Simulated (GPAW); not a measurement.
The system is CuI (Marshite).

```
I Cu
1.0
     0.00000    3.03150    3.03150
     3.03150    0.00000    3.03150
     3.03150    3.03150    0.00000
I Cu
1 1
Direct
  0.00000 0.00000 0.00000
  0.75000 0.75000 0.75000
```

- Program: GPAW 26.7.0
- Task: relaxation of cell and atoms
- Functional: RPBE
- Potentials or basis: the program's PAW data sets (release 1.2.1) made for this functional
- Cutoff: 600 eV
- Basis: pw
- k mesh: 8 × 8 × 8
- Occupations: fermi-dirac, width 0.05 eV
- Spin: no spin polarisation

At the start: pressure 3.0 GPa; volume 27.86 Å³/atom.

Question: Where does the relaxation end?

Answer: Over 3 steps the energy falls by 20.4 meV/atom and the volume is 29.93 Å³/atom (+7.4 %); space group F-43m (No. 216, to 0.05 Å).

The path:
| step | energy change (eV) | largest force (eV/Å) | pressure (GPa) | volume (Å³) |
| --- | --- | --- | --- | --- |
| 1 | 0.0000 | 0.0000 | 3.01 | 55.72 |
| 2 | -0.0110 | 0.0000 | 2.51 | 56.35 |
| 3 | -0.0409 | 0.0000 | 0.25 | 59.85 |

Final structure:
```
I Cu
1.0
     0.00000    3.10466    3.10466
     3.10466    0.00000    3.10466
     3.10466    3.10466    0.00000
I Cu
1 1
Direct
  0.00000 0.00000 0.00000
  0.75000 0.75000 0.75000
```

Caveat: with this Cu data set, volumes or pressures lay over 1.5 % or 2 GPa off other programs in two to four cells of ten; the real-space grid changes only in steps as the cell moves.

Timing: the RPBE cell relaxation behind this (2 atoms in its input) needed 38 s of wall time on one thread of Intel Xeon Platinum 8375C (Ice Lake). The host was shared, so the time is rough.
